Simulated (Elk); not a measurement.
# TiRu: core-level binding energies, part 2 of 4

How much does it cost to lift a core electron of TiRu to the lowest free state? Whole and fractional holes are run in a cell of 4 atoms. Methods of the runs shown: Elk. Its runs: the reference run (Elk); hole of 1 electron in 3p3/2 of atom 3 (Ru) (Elk); hole of 0.5 electron in 3p3/2 of atom 3 (Ru) (Elk); hole of 1 electron in 3p1/2 of atom 3 (Ru) (Elk).

Elk 11.2.3 with local patches; atomic units in Elk's input and logs; a database cell (COD). Earlier steps stand in the parts before.

### Step 3. Hole of 1 electron in 3p3/2 of atom 3 (Ru), Elk

elk.in reads:

```
tasks
  0

xctype
  20

rgkmax
  7.0

gmaxvr
  12.0

lmaxapw
  8

lmaxo
  6

lmaxi
  3

nrmtscf
  1.5

nempty
  5

epspot
  1e-06

epsengy
  1e-05

maxscl
  120

lradstp
  4

swidth
  0.003

sppath
  './'

avec
  0.00000000000 5.79579002423 5.79579002423
  5.79579002423 0.00000000000 5.79579002423
  5.79579002423 5.79579002423 0.00000000000

atoms
  3
  'Ti.in'
  2
  0.250000000000 0.250000000000 0.250000000000   0.000 0.000 0.000
  0.750000000000 0.750000000000 0.750000000000   0.000 0.000 0.000
  'Ru_h1.in'
  1
  0.000000000000 0.000000000000 0.000000000000   0.000 0.000 0.000
  'Ru.in'
  1
  0.500000000000 0.500000000000 0.500000000000   0.000 0.000 0.000

ngridk
  7 7 7
```

Ti.in reads:

```
 'Ti'                                       : spsymb
 'titanium'                                 : spname
  -22.0000                                  : spzn
   87256.20317                              : spmass
  0.426401E-06    2.2800    49.1981    500    : rminsp, rmt, rmaxsp, nrmt
   9                                        : nstsp
   1   0   1   2.00000  T                   : nsp, lsp, ksp, occsp, spcore
   2   0   1   2.00000  T
   2   1   1   2.00000  T
   2   1   2   4.00000  T
   3   0   1   2.00000  F
   3   1   1   2.00000  F
   3   1   2   4.00000  F
   3   2   2   2.00000  F
   4   0   1   2.00000  F
   1                                        : apword
    0.1500   0  F                           : apwe0, apwdm, apwve
   0                                        : nlx
   5                                        : nlorb
   0   2                                    : lorbl, lorbord
    0.1500   0  F                           : lorbe0, lorbdm, lorbve
    0.1500   1  F
   1   2                                    : lorbl, lorbord
    0.1500   0  F                           : lorbe0, lorbdm, lorbve
    0.1500   1  F
   2   2                                    : lorbl, lorbord
    0.1500   0  F                           : lorbe0, lorbdm, lorbve
    0.1500   1  F
   0   2                                    : lorbl, lorbord
    0.1500   0  F                           : lorbe0, lorbdm, lorbve
   -2.2872   0  T
   1   2                                    : lorbl, lorbord
    0.1500   0  F                           : lorbe0, lorbdm, lorbve
   -1.4164   0  T
```

Ru_h1.in reads:

```
 'Ru_h1'    : spsymb
 'ruthenium'                                : spname
  -44.0000    : spzn
   184239.3393                              : spmass
  0.301511E-06    2.4700    45.0592    600    : rminsp, rmt, rmaxsp, nrmt
  15                                        : nstsp
   1   0   1   2.00000  T    : nsp, lsp, ksp, occsp, spcore
   2   0   1   2.00000  T
   2   1   1   2.00000  T
   2   1   2   4.00000  T
   3   0   1   2.00000  T
   3   1   1   2.00000  T
   3   1   2   3.00000  T
   3   2   2   4.00000  T
   3   2   3   6.00000  T
   4   0   1   2.00000  F
   4   1   1   2.00000  F
   4   1   2   4.00000  F
   4   2   2   4.00000  F
   4   2   3   4.00000  F
   5   0   1   1.00000  F
   1                                        : apword
    0.1500   0  F                           : apwe0, apwdm, apwve
   0                                        : nlx
   6                                        : nlorb
   0   2                                    : lorbl, lorbord
    0.1500   0  F                           : lorbe0, lorbdm, lorbve
    0.1500   1  F
   1   2                                    : lorbl, lorbord
    0.1500   0  F                           : lorbe0, lorbdm, lorbve
    0.1500   1  F
   2   2                                    : lorbl, lorbord
    0.1500   0  F                           : lorbe0, lorbdm, lorbve
    0.1500   1  F
   0   2                                    : lorbl, lorbord
    0.1500   0  F                           : lorbe0, lorbdm, lorbve
   -2.8048   0  T
   1   2                                    : lorbl, lorbord
    0.1500   0  F                           : lorbe0, lorbdm, lorbve
   -1.6670   0  T
   2   2                                    : lorbl, lorbord
    0.1500   0  F                           : lorbe0, lorbdm, lorbve
   -0.1922   0  T
```

Ru.in reads:

```
 'Ru'                                       : spsymb
 'ruthenium'                                : spname
  -44.0000                                  : spzn
   184239.3393                              : spmass
  0.301511E-06    2.4700    45.0592    600    : rminsp, rmt, rmaxsp, nrmt
  15                                        : nstsp
   1   0   1   2.00000  T                   : nsp, lsp, ksp, occsp, spcore
   2   0   1   2.00000  T
   2   1   1   2.00000  T
   2   1   2   4.00000  T
   3   0   1   2.00000  T
   3   1   1   2.00000  T
   3   1   2   4.00000  T
   3   2   2   4.00000  T
   3   2   3   6.00000  T
   4   0   1   2.00000  F
   4   1   1   2.00000  F
   4   1   2   4.00000  F
   4   2   2   4.00000  F
   4   2   3   3.00000  F
   5   0   1   1.00000  F
   1                                        : apword
    0.1500   0  F                           : apwe0, apwdm, apwve
   0                                        : nlx
   6                                        : nlorb
   0   2                                    : lorbl, lorbord
    0.1500   0  F                           : lorbe0, lorbdm, lorbve
    0.1500   1  F
   1   2                                    : lorbl, lorbord
    0.1500   0  F                           : lorbe0, lorbdm, lorbve
    0.1500   1  F
   2   2                                    : lorbl, lorbord
    0.1500   0  F                           : lorbe0, lorbdm, lorbve
    0.1500   1  F
   0   2                                    : lorbl, lorbord
    0.1500   0  F                           : lorbe0, lorbdm, lorbve
   -2.8048   0  T
   1   2                                    : lorbl, lorbord
    0.1500   0  F                           : lorbe0, lorbdm, lorbve
   -1.6670   0  T
   2   2                                    : lorbl, lorbord
    0.1500   0  F                           : lorbe0, lorbdm, lorbve
   -0.1922   0  T
```

Launch:

```bash
OMP_NUM_THREADS=1 elk
```

stdout:

```text
┌─────────────────────────────────┐
│ Elk code version 11.2.3 started │
└─────────────────────────────────┘

Info(readinput): the functional depends on the density's gradient
 twice the muffin-tin radial points are taken where nrmtscf is not given

┌──────────────────┐
│ Current task : 0 │
└──────────────────┘

┌──────────────────┐
│ Elk code stopped │
└──────────────────┘
```

INFO.OUT:

```text
[... 40 lines as in the session's run before ...]
  1 :   0.25000000  0.25000000  0.25000000    0.00000000  0.00000000  0.00000000
  2 :  -0.25000000 -0.25000000 -0.25000000    0.00000000  0.00000000  0.00000000
[... 1 line as in the session's run before ...]
Species : 2 (Ru_h1)
 parameters loaded from : Ru_h1.in
[... 13 lines as in the session's run before ...]
Species : 3 (Ru)
[... 12 lines as in the session's run before ...]
  1 :   0.50000000  0.50000000  0.50000000    0.00000000  0.00000000  0.00000000
[... 9 lines as in the session's run before ...]
Number of crystal symmetries         :   48
[... 14 lines as in the session's run before ...]
 order of it for each species :   14  14  14
 order of it for pair densities of each species (exact exchange by exxq0 0: 14) :    9  11  11
[... 11 lines as in the session's run before ...]
Total core charge       :    75.00000000
Total valence charge    :    57.00000000
[... 27 lines as in the session's run before ...]
┌──────────────────────────────┐
│ Self-consistent loop started │
└──────────────────────────────┘

┌─────────────────┐
│ Loop number : 1 │
└─────────────────┘

Energies :
 Fermi                       :     0.30637979046132
 sum of occupied eigenvalues :     -6410.0356534146
 electron kinetic            :      11121.087962698
 core electron kinetic       :      10722.488754851
 Coulomb                     :     -21527.103428532
 Coulomb potential           :     -17099.540924115
 nuclear-nuclear             :     -1452.5729716305
 electron-nuclear            :     -23096.369001738
 Hartree                     :      3021.8385448367
 Madelung                    :     -12977.332966474
 xc potential                :     -431.58269199789
 exchange                    :     -343.12312109704
 correlation                 :     -6.6077995521021
 electron entropic           :    -0.29198256046695E-02
 total energy                :     -10755.749306309

Density of states at Fermi energy :    101.5063599
 (states/Hartree/unit cell)

Estimated indirect band gap :   0.1026554040E-02
 from k-point 20 to k-point 5
Estimated direct band gap   :   0.1109654455E-02
 at k-point 20

Charges :
 core                        :    75.00000000
 valence                     :    57.00000000
 interstitial                :    7.048580799
 muffin-tins (core leakage)
  species : 1 (Ti)
   atom 1                    :    20.43363973     ( -0.7458496576E-06)
   atom 2                    :    20.43363973     ( -0.7458496576E-06)
  species : 2 (Ru_h1)
   atom 1                    :    42.09060430     ( -0.1032459739E-05)
  species : 3 (Ru)
   atom 1                    :    41.99353544     ( -0.1015435792E-05)
 total in muffin-tins        :    124.9514192
 total calculated charge     :    131.9993312
 total charge                :    132.0000000
 error                       :   0.6688122454E-03

┌─────────────────┐
│ Loop number : 2 │
└─────────────────┘

Energies :
 Fermi                       :     0.30699578100108
 sum of occupied eigenvalues :     -6410.2356461689
 electron kinetic            :      11121.660632325
 core electron kinetic       :      10722.429317475
 Coulomb                     :     -21527.826114093
 Coulomb potential           :     -17098.668110833
 nuclear-nuclear             :     -1452.5729716305
 electron-nuclear            :     -23098.727740311
 Hartree                     :      3023.4745978487
 Madelung                    :     -12978.492058676
 xc potential                :     -433.22816766119
 exchange                    :     -343.16974459311
 correlation                 :     -6.6077578253440
 electron entropic           :    -0.29565407836467E-02
 total energy                :     -10755.945940727

Density of states at Fermi energy :    102.6233910
 (states/Hartree/unit cell)

Estimated indirect band gap :   0.1385036648E-02
 from k-point 20 to k-point 19
Estimated direct band gap   :   0.1634677558E-02
 at k-point 20

Charges :
 core                        :    75.00000000
 valence                     :    57.00000000
 interstitial                :    7.016003143
 muffin-tins (core leakage)
  species : 1 (Ti)
   atom 1                    :    20.39699762     ( -0.7458490305E-06)
   atom 2                    :    20.39699762     ( -0.7458490305E-06)
  species : 2 (Ru_h1)
   atom 1                    :    42.15048129     ( -0.1032658179E-05)
  species : 3 (Ru)
   atom 1                    :    42.03952033     ( -0.1015802173E-05)
 total in muffin-tins        :    124.9839969
 total calculated charge     :    131.9993338
 total charge                :    132.0000000
 error                       :   0.6662353904E-03

RMS change in Kohn-Sham potential (target) :   0.3156805685     (  0.1000000000E-05)
Absolute change in total energy (target)   :   0.1966344184     (  0.1000000000E-04)

[... loops left out ...]

┌──────────────────┐
│ Loop number : 17 │
└──────────────────┘

Energies :
 Fermi                       :     0.40499258914134
 sum of occupied eigenvalues :     -6401.7624340831
 electron kinetic            :      11137.782849084
 core electron kinetic       :      10721.789513169
 Coulomb                     :     -21541.884736889
 Coulomb potential           :     -17082.621403418
 nuclear-nuclear             :     -1452.5729716305
 electron-nuclear            :     -23143.835195536
 Hartree                     :      3054.5234302774
 Madelung                    :     -13000.574035180
 xc potential                :     -456.92387974947
 exchange                    :     -344.34368074823
 correlation                 :     -6.6020541688786
 electron entropic           :    -0.28391885461454E-02
 total energy                :     -10755.050461910

Density of states at Fermi energy :    97.03011820
 (states/Hartree/unit cell)

Estimated indirect band gap :   0.3852508839E-03
 from k-point 19 to k-point 20
Estimated direct band gap   :   0.1320236539E-01
 at k-point 10

Charges :
 core                        :    75.00000000
 valence                     :    57.00000000
 interstitial                :    6.138854749
 muffin-tins (core leakage)
  species : 1 (Ti)
   atom 1                    :    20.15856453     ( -0.7459216906E-06)
   atom 2                    :    20.15856453     ( -0.7459216906E-06)
  species : 2 (Ru_h1)
   atom 1                    :    42.84600270     ( -0.1036106877E-05)
  species : 3 (Ru)
   atom 1                    :    42.69801348     ( -0.1023362557E-05)
 total in muffin-tins        :    125.8611453
 total calculated charge     :    131.9992565
 total charge                :    132.0000000
 error                       :   0.7435385944E-03

RMS change in Kohn-Sham potential (target) :   0.8979916315E-06 (  0.1000000000E-05)
Absolute change in total energy (target)   :   0.4655999874E-05 (  0.1000000000E-04)

Convergence targets achieved

┌──────────────────┐
│ Loop number : 18 │
└──────────────────┘

Energies :
 Fermi                       :     0.40499264855895
 sum of occupied eigenvalues :     -6401.7624369057
 electron kinetic            :      11137.782856189
 core electron kinetic       :      10721.789509360
 Coulomb                     :     -21541.884744842
 Coulomb potential           :     -17082.621390103
 nuclear-nuclear             :     -1452.5729716305
 electron-nuclear            :     -23143.835225840
 Hartree                     :      3054.5234526287
 Madelung                    :     -13000.574049790
 xc potential                :     -456.92390299217
 exchange                    :     -344.34368113142
 correlation                 :     -6.6020541457627
 electron entropic           :    -0.28391893122293E-02
 total energy                :     -10755.050463119

Density of states at Fermi energy :    97.03013939
 (states/Hartree/unit cell)

Estimated indirect band gap :   0.3852552620E-03
 from k-point 19 to k-point 20
Estimated direct band gap   :   0.1320236839E-01
 at k-point 10

Charges :
 core                        :    75.00000000
 valence                     :    57.00000000
 interstitial                :    6.138854029
 muffin-tins (core leakage)
  species : 1 (Ti)
   atom 1                    :    20.15856376     ( -0.7459218985E-06)
   atom 2                    :    20.15856376     ( -0.7459218985E-06)
  species : 2 (Ru_h1)
   atom 1                    :    42.84600150     ( -0.1036106021E-05)
  species : 3 (Ru)
   atom 1                    :    42.69801695     ( -0.1023363058E-05)
 total in muffin-tins        :    125.8611460
 total calculated charge     :    131.9992565
 total charge                :    132.0000000
 error                       :   0.7435432587E-03

┌──────────────────────────────┐
│ Self-consistent loop stopped │
└──────────────────────────────┘

Wrote STATE.OUT
```

EVALCORE.OUT:

```text
Species :    1 (Ti), atom :    1
 n =  1, l =  0, k =  1 :   -178.3005980
 n =  2, l =  0, k =  1 :   -19.14042903
 n =  2, l =  1, k =  1 :   -15.87511262
 n =  2, l =  1, k =  2 :   -15.66304128

Species :    1 (Ti), atom :    2
 n =  1, l =  0, k =  1 :   -178.3005980
 n =  2, l =  0, k =  1 :   -19.14042903
 n =  2, l =  1, k =  1 :   -15.87511262
 n =  2, l =  1, k =  2 :   -15.66304128

Species :    2 (Ru_h1), atom :    1
 n =  1, l =  0, k =  1 :   -806.5010941
 n =  2, l =  0, k =  1 :   -116.3021030
 n =  2, l =  1, k =  1 :   -107.5347952
 n =  2, l =  1, k =  2 :   -102.7150824
 n =  3, l =  0, k =  1 :   -20.56533676
 n =  3, l =  1, k =  1 :   -17.16180240
 n =  3, l =  1, k =  2 :   -16.32982670
 n =  3, l =  2, k =  2 :   -10.31726539
 n =  3, l =  2, k =  3 :   -10.15373900

Species :    3 (Ru), atom :    1
 n =  1, l =  0, k =  1 :   -805.2576666
 n =  2, l =  0, k =  1 :   -115.3120663
 n =  2, l =  1, k =  1 :   -106.5079451
 n =  2, l =  1, k =  2 :   -101.6964612
 n =  3, l =  0, k =  1 :   -19.87628665
 n =  3, l =  1, k =  1 :   -16.46134354
 n =  3, l =  1, k =  2 :   -15.64483312
 n =  3, l =  2, k =  2 :   -9.602816675
 n =  3, l =  2, k =  3 :   -9.443710334
```

Wall time 19 s (1 thread of Arm Neoverse V1, shared host); peak memory 0.07 GiB.

Read from it: no gap.

(Part 2 of 4 ends here.)
